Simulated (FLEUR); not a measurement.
# Au (P6_3/mmc) in FLEUR: a series of runs, part 2 of 2

FLEUR MaX-R8.1 (later development tree). The steps go on from the part before.

### 5 Equation of state, LDA, 17.77 Å³/atom

Contents of inp.xml:

```xml
<?xml version="1.0" encoding="UTF-8" standalone="no"?>
<fleurInput fleurInputVersion="0.39">
   <comment>
      Au                                                                                                  
   </comment>
   <calculationSetup>
      <cutoffs Kmax="4.1" Gmax="12.7" GmaxXC="12.7" numbands="0"/>
      <scfLoop itmax="60" minDistance="0.00001" maxIterBroyd="15" imix="Anderson" alpha="0.05" precondParam="0.0" spinf="2.0" sdNocoIR="T"/>
      <coreElectrons ctail="T" frcor="F" kcrel="0" coretail_lmax="0"/>
      <xcFunctional name="vwn" relativisticCorrections="F"/>
      <magnetism jspins="1"/>
      <soc l_soc="F" theta="0.0" phi="0.0" spav="F"/>
      <expertModes spex="0" secvar="F"/>
      <geometryOptimization l_f="F" forcealpha="1.0" forcemix="BFGS" epsdisp="0.00001" epsforce="0.00001"/>
      <ldaU l_linMix="F" mixParam="0.05" spinf="1.0"/>
   </calculationSetup>
   <cell>
      <bzIntegration valenceElectrons="38.0" mode="hist" fermiSmearingEnergy="0.00183747">
         <kPointListSelection listName="default-1"/>
         <!-- k-points included here -->
         <xi:include xmlns:xi="http://www.w3.org/2001/XInclude" href="kpts.xml"> </xi:include>
      </bzIntegration>
      <!-- symmetry operations included here -->
      <xi:include xmlns:xi="http://www.w3.org/2001/XInclude" href="sym.xml"> </xi:include>
      <bulkLattice scale="1.0000000000">
         <bravaisMatrix>
            <row-1>    5.4802057613399997     0.0000000000000000     0.0000000000000000</row-1>
            <row-2>   -2.7401028806699999     4.7459974073337650     0.0000000000000000</row-2>
            <row-3>    0.0000000000000000     0.0000000000000000     9.2218634880479993</row-3>
         </bravaisMatrix>
      </bulkLattice>
   </cell>
   <atomSpecies>
      <species name="Gold (Au)" element="Au" atomicNumber="79">
         <mtSphere radius="2.46" gridPoints="839" logIncrement="0.016"/>
         <atomicCutoffs lmax="10" lnonsphr="10"/>
         <electronConfig flipSpins="F">
            <coreConfig>(1s1/2) (2s1/2) (2p1/2) (2p3/2) (3s1/2) (3p1/2) (3p3/2) (4s1/2) (3d3/2) (3d5/2) (4p1/2) (4p3/2) (4d3/2) (4d5/2) (4f5/2) (4f7/2)</coreConfig>
            <valenceConfig>(5s1/2) (5p1/2) (5p3/2) (6s1/2) (5d3/2) (5d5/2)</valenceConfig>
            <stateOccupation state="(6s1/2)" spinUp="0.500000" spinDown="0.500000"/>
         </electronConfig>
         <energyParameters s="6" p="6" d="5" f="5"/>
         <lo type="SCLO" l="0" n="5" eDeriv="0"/>
         <lo type="SCLO" l="1" n="5" eDeriv="0"/>
         <lo type="SCLO" l="1" n="5" eDeriv="1"/>
         <lo type="SCLO" l="2" n="5" eDeriv="2"/>
         <lo type="SCLO" l="3" n="5" eDeriv="2"/>
      </species>
   </atomSpecies>
   <atomGroups>
      <atomGroup species="Gold (Au)">
         <relPos label="                   1">-1.000/3.000 1.000/3.000 1.000/4.000</relPos>
         <relPos label="                   2">1.000/3.000 -1.000/3.000 -1.000/4.000</relPos>
         <force calculate="T" relaxXYZ="TTT"/>
      </atomGroup>
   </atomGroups>
   <output dos="F" band="F" slice="F">
      <checks vchk="F" cdinf="F"/>
      <bandDOS minEnergy="-.5*Htr" maxEnergy="0.5*Htr" sigma="0.015" storeEVData="T"/>
      <vacuumDOS vacdos="F" integ="F" star="F" nstars="0" locx1="0.0" locy1="0.0" locx2="0.0" locy2="0.0" nstm="0" tworkf="0.0"/>
      <unfoldingBand unfoldBand="F" supercellX="1" supercellY="1" supercellZ="1"/>
      <plotting iplot="0" polar="F">
         <plot TwoD="T" vec1="  1.0  0.0  0.0" vec2="  0.0  1.0  0.0" vec3="  0.0  0.0  1.0" zero="  0.0  0.0  0.0" file="plot"/>
      </plotting>
      <chargeDensitySlicing numkpt="0" minEigenval="0.0" maxEigenval="0.0" nnne="0" pallst="F"/>
      <specialOutput eonly="F"/>
      <moessbauerParams electricFieldGradient="T" isomerShift="T" coreHyperfine="T" valenceHyperfine="T"/>
      <magneticCircularDichroism mcd="F" energyLo="-10.0" energyUp="0.0"/>
   </output>
  <!-- We include the file relax.xml here to enable relaxations (see documentation) -->
  <xi:include xmlns:xi="http://www.w3.org/2001/XInclude" href="relax.xml"> <xi:fallback/> </xi:include>
</fleurInput>
```

Started as:

```
$ inpgen -f crystal.txt -profile fastHighL
$ # inp.xml edited to the form shown
$ fleur_MPI
```

Run time: 31 s. Hardware: 1 thread of Intel Xeon Platinum 8488C (Sapphire Rapids), shared host; peak memory 0.09 GiB.

Results (log left out):

```
Free energy                                           : -1036070.4804 eV
Band gap on the k mesh                                : none (metal or under the smearing width)
Valence electrons inside the program's atomic spheres : Au 17.27 (radii Au 2.46 bohr)
```

### 6 Equation of state, LDA, 18.48 Å³/atom (volume scaled by 1.04)

inp.xml, as its differences from that of step 5:

```diff
@@ -24,3 +24,3 @@
       <xi:include xmlns:xi="http://www.w3.org/2001/XInclude" href="sym.xml"> </xi:include>
-      <bulkLattice scale="1.0000000000">
+      <bulkLattice scale="1.0131594038">
          <bravaisMatrix>
```

Potentials or basis: all-electron, FLAPW.

Started as:

```
$ inpgen -f crystal.txt -profile fastHighL
$ # inp.xml edited to the form shown
$ fleur_MPI
```

It took 34 s on 1 thread of Intel Xeon Platinum 8488C (Sapphire Rapids), shared host; peak memory 0.09 GiB.

Results (log left out):

| Item | Value |
| --- | --- |
| Free energy | -1036070.3638 eV |
| Band gap on the k mesh | none (metal or under the smearing width) |
| Valence electrons inside the program's atomic spheres | Au 17.23 (radii Au 2.46 bohr) |

### 7 Equation of state, LDA, 18.84 Å³/atom (volume scaled by 1.06)

inp.xml, as its differences from that of step 6:

```diff
@@ -24,3 +24,3 @@
       <xi:include xmlns:xi="http://www.w3.org/2001/XInclude" href="sym.xml"> </xi:include>
-      <bulkLattice scale="1.0131594038">
+      <bulkLattice scale="1.0196128224">
          <bravaisMatrix>
```

Started as:

```
$ inpgen -f crystal.txt -profile fastHighL
$ # inp.xml edited to the form shown
$ fleur_MPI
```

Wall time 38 s (1 thread of Intel Xeon Platinum 8488C (Sapphire Rapids), shared host); peak memory 0.09 GiB.

It converged, with:

```
Free energy                                           : -1036070.2923 eV
Band gap on the k mesh                                : none (metal or under the smearing width)
Valence electrons inside the program's atomic spheres : Au 17.21 (radii Au 2.46 bohr)
```

### 8 Equation of state, LDA

This step only gathers the single runs of the series.

Results:

| Item | Value |
| --- | --- |
| Equilibrium volume | 16.59 Å³/atom (rough: see the caveat) |
| Bulk modulus at fixed shape and positions | 190 GPa (rough) |

Energy against volume, from the lowest point:
| volume (Å³/atom) | energy (meV/atom) |
| --- | --- |
| 16.705 | 0.00 |
| 17.060 | 7.06 |
| 17.771 | 42.66 |
| 18.482 | 100.95 |
| 18.837 | 136.69 |

Caveat: the minimum lies near or beyond the end of the volumes run; the cell was scaled at fixed shape and fractional positions, which overstates the stiffness of a crystal with free parameters, most of all of layers and chains. The run has no spin-orbit coupling, so splittings on Au are missing.
